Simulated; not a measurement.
The system is EuCo2P2.

```
Eu Co P
1.0
    -1.89076    1.89076    5.43496
     1.89076   -1.89076    5.43496
     1.89076    1.89076   -5.43496
Eu Co P
1 2 2
Direct
  0.00000 0.00000 0.00000
  0.25000 0.75000 0.50000
  0.75000 0.25000 0.50000
  0.35210 0.35210 0.00000
  0.64790 0.64790 0.00000
```

The cell is a database's computed one.

Base run:

* Program: an electronic-structure code
* Functional: PBEsol
* Potentials or basis: built-in PAW
* Cutoff: 420 eV
* Density cutoff: 1680 eV
* k mesh: 10 × 10 × 10
* Occupations: fermi-dirac, width 0.05 eV
* Spin: collinear spin, ferromagnetic start
* Starting moments: [7.0, 2.0, 2.0, 0.0, 0.0] μB

Its results: band gap on the k mesh none (metal or under the smearing width); pressure -4.4 GPa; net moment 7.77 μB per cell; site moments Eu +6.67; Co +0.46; P -0.02 μB; largest force 0.421 eV/Å.

Q: The run is repeated on the same cell with these changes: functional from PBEsol to LDA. What comes out?

A: Band gap on the k mesh none (metal or under the smearing width); pressure -8.3 GPa; net moment 7.66 μB per cell; site moments Eu +6.66; Co +0.40; P -0.02 μB; largest force 0.185 eV/Å.

LDA binds more tightly than PBEsol, so the same cell stands under less pressure.

Caveats: spin-orbit coupling is left out, which moves the levels of the heavy elements; without U or exact exchange the f levels are misplaced, which can close gaps and shift moments and volumes; the PAW data sets come from PBE, with cores solved anew for the run's functional, which leaves a small shift of forces and pressure.

Not every run made on this cell is shown here.

Wall times with 5 atoms in the input: LDA band structure, 16 s on 2 threads of AMD EPYC 9R45 (Zen 5); PBEsol single point, 97 s on 2 threads of AMD EPYC (Zen 3). Launch command: `dft run input.yaml --threads 2 --pin off --max-ram 5632MiB --backend cpu --events-out ev --progress --plain --runs-dir out`. Each time covers all that its run computed. The hosts were shared, so the times are rough. The program was a development build.
